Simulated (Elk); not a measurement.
# Calculation log, SrHg (Pm-3m) (optical spectra)

Computed with LDA, all-electron APW+lo in Elk 11.2.3 with local patches, scalar-relativistic; not a measurement.

The folder already holds the converged ground state and the states on this k mesh.

The species files are Elk's own with the sphere radii set to Hg 2.8, Sr 2.6 bohr, and with local orbitals added for empty shells (Sr d).

Command line:

```sh
OMP_NUM_THREADS=1 elk
```

Input:

```
tasks
  121

xctype
  3

rgkmax
  7.5

gmaxvr
  14.0

lmaxapw
  9

lmaxo
  4

lmaxi
  2

nrmtscf
  1.5

lradstp
  4

nempty
  18

epspot
  1e-06

epsengy
  0.0001

maxscl
  150

swidth
  0.005

lorbcnd
  .true.

nxlo
  3

intraband
  .true.

sppath
  './'

avec
  7.47386682289 0.00000000000 0.00000000000
  0.00000000000 7.47386682289 0.00000000000
  0.00000000000 0.00000000000 7.47386682289

atoms
  2
  'Sr.in'
  1
  0.500000000000 0.500000000000 0.500000000000   0.000 0.000 0.000
  'Hg.in'
  1
  0.000000000000 0.000000000000 0.000000000000   0.000 0.000 0.000

ngridk
  12 12 12

wplot
  100 100 0
  0.007350 0.742336

optcomp
  1 1
  2 2
  3 3
```

Output (shortened where marked):

```
| Elk code version 11.2.3 started |

| Current task : 121 |

Info(findsymcrys): atomic basis shift (lattice) :
  0.5000000000      0.5000000000      0.5000000000
See GEOMETRY.OUT for new atomic positions

Info(dielectric):
 dielectric tensor written to EPSILON_ij.OUT
 optical conductivity written to SIGMA_ij.OUT
 plasma frequency written to PLASMA_ij.OUT
 for components
  i = 1, j = 1
  i = 2, j = 2
  i = 3, j = 3

| Elk code stopped |
```

The tasks finished; they iterate nothing.

**Dielectric function**

Independent-particle optical response of a crystal from Kohn-Sham bands on the k mesh, Lorentzian lines, Drude term, no local fields or excitons; Cartesian axes as in the input.

| Property | Result |
| --- | --- |
| Line width | 0.1361 eV |
| Further gaussian width | 0.3 eV |

```csv
photon energy (eV),dielectric real xx,dielectric imag xx
0.8,-45.98,48.89
1.6,-18.05,15.38
2.4,-8.036,6.516
3.2,-3.389,3.448
4,-0.232,3.4
4.8,-1.12,4.477
5.6,-1.331,2.708
6.4,-0.39,1.757
7.2,0.226,2.381
8,-0.433,1.98
8.8,-0.015,1.416
9.6,-0.117,1.504
10.4,-0.097,0.925
11.2,0.113,0.656
12,0.413,0.414
12.8,0.707,0.304
13.6,0.994,0.334
14.4,1.179,0.438
15.2,1.257,0.551
16,1.289,0.554
16.8,1.389,0.556
17.6,1.648,0.623
18.4,1.825,0.863
19.2,1.857,1.371
20,1.568,1.893
```

**Optical constants**

Normal incidence from vacuum, light polarised along x.

```
Line width             : 0.1361 eV
Further gaussian width : 0.3 eV
```

```tsv
photon energy (eV)	refractive index	extinction	reflectivity	loss function	absorption (×10⁵ cm⁻¹)
0.8	3.251	7.52	0.8257	0.0109	6.097
1.6	1.683	4.57	0.7603	0.0273	7.411
2.4	1.075	3.032	0.6815	0.0609	7.374
3.2	0.85	2.028	0.5487	0.1475	6.576
4	1.26	1.349	0.2725	0.2928	5.469
4.8	1.322	1.693	0.3598	0.2102	8.239
5.6	0.918	1.474	0.3725	0.2974	8.369
6.4	0.839	1.046	0.2502	0.5424	6.788
7.2	1.144	1.041	0.1943	0.4163	7.594
8	0.893	1.109	0.258	0.482	8.992
8.8	0.837	0.846	0.1814	0.7062	7.544
9.6	0.834	0.902	0.2012	0.661	8.772
10.4	0.646	0.717	0.1984	1.069	7.553
11.2	0.624	0.526	0.1433	1.48	5.966
12	0.706	0.293	0.0575	1.211	3.566
12.8	0.859	0.177	0.0146	0.5126	2.291
13.6	1.011	0.165	0.0067	0.3035	2.275
14.4	1.104	0.198	0.0112	0.2769	2.894
15.2	1.146	0.24	0.017	0.2925	3.699
16	1.16	0.239	0.0175	0.2814	3.871
16.8	1.201	0.231	0.0192	0.2483	3.938
17.6	1.306	0.238	0.028	0.2006	4.254
18.4	1.386	0.311	0.0425	0.2117	5.805
19.2	1.443	0.475	0.0681	0.2573	9.246
20	1.419	0.667	0.0985	0.3133	13.52
```

Optical peaks:

A zero of eps1 gives a sharp plasmon only where eps2 is small.

| Quantity | Value |
| --- | --- |
| Window top | 20 eV |
| Line width | 0.1361 eV |
| Further gaussian width | 0.3 eV |
| ε₁ rises through zero at x | 4.17, 6.62, 8.83, 10.66 eV |
| ε₂ there x | 3.9, 1.77, 1.42, 0.83 |
| Plasma energy (x, y, z) | 5.504, 5.506, 5.506 eV |
| Reflectivity at 1 eV, x-polarised | 0.8014 |
| Reflectivity at 2 eV, x-polarised | 0.7341 |
| Reflectivity at 3 eV, x-polarised | 0.605 |

Limits of these numbers: basis or tolerance not converged; no spin-orbit coupling on heavy atoms; filled d bands lie too high at this level, so their transitions start too early; this read-out of Elk was held against a second program or published values on a few crystals only; settings unsound, results are not properties of the crystal; spectra summed at the mesh points alone.

It took 13 s on 1 thread of Arm Neoverse V1 (shared host), peak memory 0.04 GiB.
